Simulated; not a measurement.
SiGe under pressure: fit and missing row

SiGe, P6_3mc, a = 3.904 Å, c = 6.454 Å. The structure is a Materials Project entry; whether it is the stable form wasn't checked. The program: r2SCAN, PAW, 500 eV, Γ-centred 12×12×4 mesh on 4 atoms, Gaussian smearing 0.02 eV; no spin polarisation. Cell and atoms are relaxed at each pressure, and no other structure is tried, so the rows at high pressure may lie past a change of phase.

```
V (Å³/atom) P (GPa)
     15.098    59.99
     17.075    30.02
          ?    14.99
     19.669     8.00
     20.604     3.01
     21.300     0.00
     22.146    -3.01
```

Problem. Take V0 = 21.300 Å³/atom, fit the third-order Birch–Murnaghan form to the other rows, and predict the missing volume.

Solution. With the Eulerian strain f = ½[(V0/V)^(2/3) − 1] and y = P/[3f(1 + 2f)^(5/2)], the form is the line y = B0 + 1.5 B0 (B0′ − 4) f. Rows (f, y): 0.12894, 87.4; 0.07941, 87.2; 0.02727, 85.6; 0.01120, 84.8; -0.01282, 83.5. Means f = 0.04680, y = 85.700; Σ(Δf)² = 0.01301, ΣΔfΔy = 0.3537; the slope is their ratio. y = 84.43 + 27.18 f GPa, so B0 = 84.4 GPa and B0′ = 4 + 2 × (27.18)/(3 × 84.43) = 4.21. P = 14.99 GPa is met at f = 0.04665 (y = 85.70), so V = V0 (1 + 2f)^(−3/2) = 18.632 Å³/atom. The run gave 18.647 Å³/atom, so the fit is 0.015 Å³/atom too low, within twice the rms miss on the fitted rows (0.012 Å³/atom).

Where the gap has closed, the smearing of 0.02 eV or less is narrow for a metal on this mesh. The mesh isn't the same in all rows (12×12×4, 12×12×6).

The fitted bulk modulus of 84.4 GPa lies between those known for silicon and germanium, as expected for a tetrahedral network of directional sp³ bonds. Such a framework is open, but uniform compression must shorten the bonds themselves, and the growing overlap repulsion makes the solid stiffen, hence a B0′ above 4.

The small error in the predicted volume is not random scatter. The values of y rise steeply near zero strain and almost level off between the two most compressed rows, so the straight line runs too high at both ends and too low in between. At the missing row it therefore underestimates the pressure at a given volume, which explains why the predicted volume is too small. This curvature suggests a fourth-order strain term, possibly with a contribution from changes in the electronic structure under compression or from the change of mesh. The interpolation is thus sounder than the derivative: 4.21 is an average over a wide strain range, and the slope near equilibrium points to a somewhat larger B0′.

Cost: 12 of the runs behind this (inputs of 4 atoms) took 56 s to 3.6 min of wall time each (median 2.2 min), on one thread of Intel Xeon at 2.5 GHz (Skylake/Cascade Lake). Among them: r2SCAN cell relaxation, 2.7 min. Launch command: `dft run input.yaml --threads 1 --pin off --max-ram 2560MiB --backend cpu --events-out ev --progress --plain --runs-dir out`. The hosts were shared, and the program was a development build.
